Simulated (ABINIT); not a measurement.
The system is TaRu.

```
CELL_PARAMETERS angstrom
3.05300 0.00000 0.00000
0.00000 3.05300 0.00000
0.00000 0.00000 3.38900
ATOMIC_POSITIONS crystal
Ta 0.50000 0.50000 0.50000
Ru 0.00000 0.00000 0.00000
```

Base run:

- Program: ABINIT 10.8.3 (patched build)
- Functional: revPBE
- Potentials or basis: JTH PAW PBE v2.0
- Cutoff: 626 eV
- k mesh: 9 × 9 × 8
- Occupations: fermi-dirac, width 0.05 eV
- Spin: no spin polarisation

Its results: band gap on the k mesh none (metal or under the smearing width); pressure 5.6 GPa.

Problem. The run is repeated on the same cell with these changes: functional from revPBE to AM05. What comes out?

Solution. Band gap on the k mesh none (metal or under the smearing width); pressure -6.3 GPa.

AM05 binds more tightly than revPBE, so the same cell stands under less pressure.

Caveats: the PAW data sets were made with another functional, which shifts forces and pressure a little.

Wall-clock times with 2 atoms in the input: AM05 single point, 68 s; revPBE single point, 69 s. They ran on one thread of Intel Xeon Platinum 8488C (Sapphire Rapids). The times give a sense of scale, and aren't a controlled comparison. The hosts were shared with other jobs, which can slow a run.
